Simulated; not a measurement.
# LuRu3B2 (LuB2Ru3-type): zero-pressure volume and bulk modulus with PBEsol + D3(BJ)

Aim: take the cell of LuRu3B2 (LuB2Ru3-type) to zero pressure with PBEsol + D3(BJ), then fit an equation of state.

Method: DFT PBEsol + D3(BJ), scalar-relativistic, plane waves, PAW.

**1. The starting structure**

Symmetry: P6/mmm, No. 191, hexagonal system. The conventional cell has a = 5.447 Å, b = 5.447 Å, c = 3.008 Å, α = 90.00°, β = 90.00°, γ = 120.00°. Lu (site symmetry 6/mmm) has 2 Lu at 3.01 Å and 12 Ru at 3.11 Å and 6 B at 3.14 Å as nearest neighbours. Around B (site symmetry -6m2) lie 6 Ru at 2.18 Å and 3 Lu at 3.14 Å. Ru (site symmetry mmm) has 4 B at 2.18 Å as nearest neighbours.

As a file:

```xyz
6
Lattice="5.4465 0.0000 0.0000 -2.7233 4.7168 0.0000 0.0000 0.0000 3.0077" Properties=species:S:1:pos:R:3 pbc="T T T"
Lu    0.0000    0.0000    0.0000
B     0.0000    3.1446    0.0000
B     2.7233    1.5723    0.0000
Ru    2.7233    0.0000    1.5038
Ru    1.3616    2.3584    1.5038
Ru   -1.3616    2.3584    1.5038
```

An earlier run on this cell at PBE gave 3.02 GPa at 12.878 Å³/atom (6×6×8 mesh), metallic. The cell is compressed at this level.

**2. At the given cell**

File input.yaml:

```yaml
crystal:
  lattice:
    - [5.4465315905, 0.0, 0.0]
    - [-2.7232657952, 4.7168347199, 0.0]
    - [0.0, 0.0, 3.0076617006]
  atoms:
    - { symbol: Lu, position: [0.0, 0.0, 0.0] }
    - { symbol: B, position: [0.3333333333, 0.6666666667, 0.0] }
    - { symbol: B, position: [0.6666666667, 0.3333333333, 0.0] }
    - { symbol: Ru, position: [0.5, 0.0, 0.5] }
    - { symbol: Ru, position: [0.5, 0.5, 0.5] }
    - { symbol: Ru, position: [0.0, 0.5, 0.5] }
basis:
  ecutwfc: 420
  ecutrho_ratio: 4
kpoints:
  mp_grid: { grid: [6, 6, 8] }
hamiltonian:
  xc: pbesol
  dispersion: d3bj
scf:
  occupations: { method: gaussian, width: 0.05 }
output:
  forces: true
  stress: true
  eigenvalues: true
relax:
  f_tol: 0.02
  max_steps: 40
  cell: { stress_tol: 0.2, fix: [volume] }
```

Launch:

```bash
dft run input.yaml --threads 8 --pin off --max-ram 12288MiB --backend cpu --events-out ev --progress --plain --runs-dir out
```

The runs that follow: A step to a new volume; A step to a new volume; Volume × 0.98 of the new zero; Volume × 1.02 of the new zero; Volume × 0.96 of the new zero; Volume × 1.04 of the new zero.

Before running it: what results should come out? Wanted: V0; B0; gap on the mesh; dispersion energy.

As calculated:

```
         quantity           value
               V0  12.379 Å³/atom
               B0         260 GPa
  gap on the mesh    none (metal)
dispersion energy   -443 meV/atom
      time in all            22 s
```

**Reading.** PBEsol + D3(BJ) puts the minimum at 12.38 Å³/atom, -3.9 % from the cell given, which stood at 3.0 GPa under PBE, with a bulk modulus of 260 GPa. The PAW datasets were made for PBE. Spin–orbit coupling is left out, though the cell holds Lu; it splits the 4f levels.

Cost: 8 of the runs behind this (inputs of 6 atoms) took 2.8 to 5.3 s of wall time each (median 3 s), on 8 threads of Arm Neoverse V2. Among them: PBE fixed-volume relaxation, 5.3 s. The hosts were shared, so the times are rough. The program was a development build.
